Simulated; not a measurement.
GaN under compression: one row to predict

It was relaxed at this level from a Materials Project cell.

All numbers below come from DFT PBE, scalar-relativistic, plane waves, PAW. Cutoff 420 eV, Γ-centred 10×10×10 mesh (2-atom cell), Gaussian smearing of 0.02 eV, no spin polarisation.

```yaml
crystal:
  lattice:
    - [0.00000, 2.27423, 2.27423]
    - [2.27423, 0.00000, 2.27423]
    - [2.27423, 2.27423, 0.00000]
  atoms:
    - { symbol: Ga, position: [0.00000, 0.00000, 0.00000] }
    - { symbol: N, position: [0.25000, 0.25000, 0.25000] }
```

The cell was set to several volumes, with shape and atoms relaxed at each where symmetry leaves them free. Pressure is positive in compression, and energies count from the lowest row.

```
row  V (Å³/atom)  P (GPa)  ΔE (meV/atom)  gap on mesh (eV)
  1       10.351    29.13          114.4              2.36
  2       10.704    19.98           60.7              2.14
  3       11.057        ?              ?                 ?
  4       11.410     5.61            6.0              1.74
  5       11.763     0.01            0.0              1.54
  6       12.115    -4.76            5.4              1.35
  7       12.468    -8.80           20.4              1.17
  8       12.939   -13.24           53.0              0.94
```

Question: Find B = −V·ΔP/ΔV from rows 4 and 6 and from rows 1 and 2, and from the two its slope B′ and its value B0 at zero pressure.

Answer: Rows 4 and 6 give −(11.410 + 12.115)/2 × (-4.76 − (5.61))/(12.115 − 11.410) = 173.0 GPa at a mean pressure of 0.43 GPa. Rows 1 and 2 give −(10.351 + 10.704)/2 × (19.98 − (29.13))/(10.704 − 10.351) = 272.9 GPa at a mean pressure of 24.55 GPa. So B′ = (272.9 − 173.0)/(24.55 − (0.43)) = 4.14 and B0 = 173.0 − 4.14 × (0.43) = 171.2 GPa. A third-order Birch–Murnaghan fit to all the energies gives B0 = 171.7 GPa and B′ = 4.4.

Question: Estimate the pressure and energy of row 3.

Answer: From row 5, V0 = 11.763 × (1 + (0.01)/171.2) = 11.764 Å³/atom. Murnaghan's form P = (B0/B′)·[(V0/V)^B′ − 1] gives (171.2/4.14) × [(11.764/11.057)^4.14 − 1] = 12.10 GPa; the computed pressure is 12.21 GPa, so the estimate is off by -0.11 GPa. The work of compression from row 4, with the mean of the two pressures, gives ΔE = 6.0 + (12.10 + 5.61)/2 × (11.410 − 11.057)/160.2 × 1000 = 25.5 meV/atom (1 eV/Å³ = 160.2 GPa); the computed value is 25.4 meV/atom.

Question: Fit the gap against pressure through the other rows and estimate it at the computed pressure of row 3.

Answer: Over the 7 rows the mean pressure is 3.9900 GPa and the mean gap is 1.606 eV. The sums of products of deviations are S_xx = 1443 and S_xy = 47.27, so the slope is 47.27/1443 = 0.03276 (r = 0.99, rms misfit 0.06 eV). At 12.21 GPa the line gives 1.606 + (0.03276) × (12.21 − 3.9900) = 1.88 eV. The computed value is 1.94 eV, so the line is off by -0.06 eV, no more than the largest miss among the fitted rows (0.10 eV).

Kohn–Sham gaps at this level usually fall short of measured ones. All volumes keep the k mesh of the relaxed cell. A later test with randomly moved atoms came back to the same energy, though modes that don't fit the test's cell weren't probed.

Wall time of the runs with 2 atoms in the input, where recorded: PBE single point (7 runs), 1.5 to 2.1 s each; PBE cell relaxation, 12 s. They ran on one thread of Intel Xeon Platinum 8259CL (Skylake/Cascade Lake). Launch command: `dft run input.yaml --threads 1 --pin off --max-ram 2560MiB --backend cpu --events-out ev --progress --plain --runs-dir out`. Each time covers all that its run computed. The hosts were shared with other jobs. The program was a development build.
